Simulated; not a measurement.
## LiZnPO4 — coordination and ⁶⁷Zn quadrupole coupling

Cell: a measured structure from the Crystallography Open Database (COD) whose atoms were relaxed with PBE, the cell held.

Space group R3:H (No. 146); a = 13.6280, c = 9.0960 Å, γ = 120.00°.

```
site  Wyckoff  site symmetry       x       y       z
 Li1       9b              1  0.0137  0.2066  0.4170
 Li4       9b              1  0.3123  0.4533  0.5807
 Zn7       9b              1  0.7872  0.8071  0.7502
Zn10       9b              1  0.2084  0.1927  0.2477
 P13       9b              1  0.9868  0.7902  0.5821
 P16       9b              1  0.8641  0.3206  0.4171
 O19       9b              1  0.9234  0.7943  0.7218
 O22       9b              1  0.0703  0.2019  0.2259
 O25       9b              1  0.9806  0.3263  0.4161
 O28       9b              1  0.9982  0.6827  0.5842
 O31       9b              1  0.2250  0.4476  0.7461
 O34       9b              1  0.4608  0.2060  0.2794
 O37       9b              1  0.9241  0.7939  0.4418
 O40       9b              1  0.7854  0.8914  0.5794
```

One atom of each set is listed; the run and its k-mesh use a cell of 42 atoms with edges of 8.43, 8.43, 8.43 Å.

Method: Kohn–Sham DFT, PBE, plane waves and PAW, scalar-relativistic, 420 eV cutoff, Γ-centred 4×4×4 k-points, Fermi–Dirac smearing 0.02 eV.

Q(⁶⁷Zn) = 122.0 mb.

Q: Rank these Zn sites by |C_Q|, smallest first.
A. Zn7: 4 O at 1.94–1.97 Å; also 1 O at 3.02 Å
B. Zn10: 4 O at 1.94–1.96 Å; also 1 O at 3.20 Å

A: B (5.28 MHz, η = 0.69), A (8.41 MHz, η = 0.80).

Like point charges on the first shell alone (each adding as 1/d³) would give the same order.

The run behind this (42 atoms in its input) took 2.5 min of wall time on 4 threads of AMD EPYC 7B13 (Zen 3), with a peak memory of 2.8 GiB. The command was `dft run input.yaml --threads 4 --pin off --max-ram 8192MiB --backend cpu --events-out ev --progress --plain --runs-dir out`. The host was shared, so the time is rough. The program was a development build.
